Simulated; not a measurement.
Relaxed bulk LiPb, space group R-3m (No. 166):

```cif
data_structure
_symmetry_space_group_name_H-M 'Pm-3m'
_symmetry_Int_Tables_number 221
_cell_length_a 3.5146
_cell_length_b 3.5146
_cell_length_c 3.5146
_cell_angle_alpha 90.000
_cell_angle_beta 90.000
_cell_angle_gamma 90.000
_cell_volume 43.41
loop_
_atom_site_label
_atom_site_type_symbol
_atom_site_symmetry_multiplicity
_atom_site_Wyckoff_symbol
_atom_site_fract_x
_atom_site_fract_y
_atom_site_fract_z
_atom_site_occupancy
Li1 Li 1 b 0.50000 0.50000 0.50000 1
Pb1 Pb 1 a 0.00000 0.00000 0.00000 1
```

Miller indices refer to the conventional cell of R-3m (No. 166), a = 4.967 Å, b = 4.967 Å, c = 6.096 Å, α = 90.00°, β = 90.00°, γ = 120.00°.

The (012) slab of 4 planes, 7.5 Å thick with 15 Å of vacuum as cut; outer planes LiPb (top) and LiPb (bottom).

All numbers below come from an electronic-structure code, DFT PBEsol, scalar-relativistic, plane waves, PAW. Cutoff 420 eV; k points 10×7×1 on the computed 8-atom cell (Γ-centred); Gaussian smearing, width 0.10 eV; no spin polarisation. The cell repeats along c with a dipole correction in the vacuum.

The work function is left out: read from the slab's Fermi level and from the bulk's it differs by over 0.3 eV, so the slab is too thin for it.

With the atoms at the bulk's places:

```json
{
  "Surface energy (mean of both faces)": "0.57 J/m²"
}
```

Problem. What changes when all atoms relax?

Solution. The energy falls by 0.015 J/m² a face, and the largest move is 0.12 Å.

For the relaxed slab, the surface energy (mean of both faces) is 0.55 J/m².

```json
{"plane (bottom to top)": "1", "atoms": "LiPb", "spacing to next, bulk (Å)": "2.487", "relaxed (Å)": "2.491", "change (%)": "+0.2", "rumpling (Å)": "0.144"}
{"plane (bottom to top)": "2", "atoms": "LiPb", "spacing to next, bulk (Å)": "2.487", "relaxed (Å)": "2.496", "change (%)": "+0.4", "rumpling (Å)": "0.222"}
{"plane (bottom to top)": "3", "atoms": "LiPb", "spacing to next, bulk (Å)": "2.487", "relaxed (Å)": "2.491", "change (%)": "+0.2", "rumpling (Å)": "0.222"}
{"plane (bottom to top)": "4", "atoms": "LiPb", "spacing to next, bulk (Å)": "", "relaxed (Å)": "", "change (%)": "", "rumpling (Å)": "0.144"}
```

Slabs this thin can still miss converged surface energies by a few hundredths of a J/m² and work functions by about a tenth of an eV.

Spin-orbit coupling is left out, which matters for the bands of heavy elements.

γ = (E_slab − N·E_bulk)/2A = 1.198 eV / (2 × 17.46 Å²) = 34.3 meV/Å² = 0.55 J/m², with N = 8 atoms. The cut crosses 4 bonds a cell (neighbours within 10 % of the shortest distances), so each costs 0.30 eV on this count. The top plane, flat in the bulk, buckles with Li 0.14 Å above Pb.

The (012) face is cheap to create, and relaxation barely changes its energy. In the nearly cubic, CsCl-like cell this is the (110)-type plane, which holds Li and Pb in equal number, so the cut leaves no polar termination to compensate. The low cost fits the soft, delocalised sp bonding of a Li–Pb intermetallic. The 0.30 eV per bond is therefore only a bookkeeping value, especially as the cut also severs slightly longer Pb–Pb contacts that the count omits.

The relaxation appears as buckling, while all three mean spacings grow by at most 0.4 %. Li ends up above Pb, opposite to the usual rumpling of ionic crystals, where the anion sits outermost. This suggests that metallic screening and Pb–Pb bonding matter alongside charge transfer from Li to Pb. The rumpling is larger in the inner planes (0.222 Å) than in the outer ones (0.144 Å), so the slab has no bulk-like interior and the pattern can't be assigned to an isolated surface.

Wall-clock times, where recorded: PBEsol cell relaxation (2 atoms), 8.8 s; PBEsol single point (2 runs, 2 to 8 atoms), 3 to 15 s each; PBEsol relaxation (8 atoms), 59 s. They ran on 2 threads of Intel Xeon Platinum 8488C (Sapphire Rapids). Launch command: `dft run input.yaml --threads 2 --pin off --max-ram 5632MiB --backend cpu --events-out ev --progress --plain --runs-dir out`. The times give a sense of scale, and aren't a controlled comparison. The hosts were shared, so the times are rough. The program was a development build.
